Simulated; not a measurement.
Space group P312 (No. 149). a = 5.597 Å, b = 5.597 Å, c = 10.345 Å, α = 90.00°, β = 90.00°, γ = 120.00°
```
atom site symmetry x y z
  Zr    6l         1  0.3343  0.3242  0.8717
  Zr    6l         1  0.3335  0.3337  0.3747
   O    2i       3..  0.6667  0.3333  0.7422
   O    1e       3.2  0.6667  0.3333  0.0000
   O    1d       3.2  0.3333  0.6667  0.5000
   O    1b       3.2  0.0000  0.0000  0.5000
   O    1a       3.2  0.0000  0.0000  0.0000
```

Equation of state of this Zr₂O structure (not necessarily the ground state), with shape and atoms relaxed at each volume where symmetry leaves them free. It has no gap at any of these volumes. The calculation used an electronic-structure code, DFT PBEsol, scalar-relativistic, plane waves, PAW.

Cutoff 420 eV; k points 6×6×4 on the computed 18-atom cell (Γ-centred); Gaussian smearing, width 0.10 eV; no spin polarisation.

| V (Å³/atom) | E − E(largest V) (meV/atom) | P (GPa) |
| --- | --- | --- |
| 13.718 | 75.88 | 27.62 |
| 14.186 | 8.14 | 19.05 |
| 14.654 | -36.44 | 11.71 |
| 15.121 | -61.14 | 5.40 |
| 15.589 | -68.77 | 0.00 |
| 16.057 | -61.80 | -4.63 |
| 16.524 | -42.33 | -8.59 |
| 17.148 | 0.00 | -12.97 |

Problem. Fit a third-order Birch–Murnaghan equation to E(V).

Solution. V0 = 15.59 Å³/atom, B0 = 166 GPa, B0' = 4.1.

Cost: 8 runs of about 36 core-minutes in all, on Oxide Virtual Turin-like Processor (Zen 5) (shared hosts).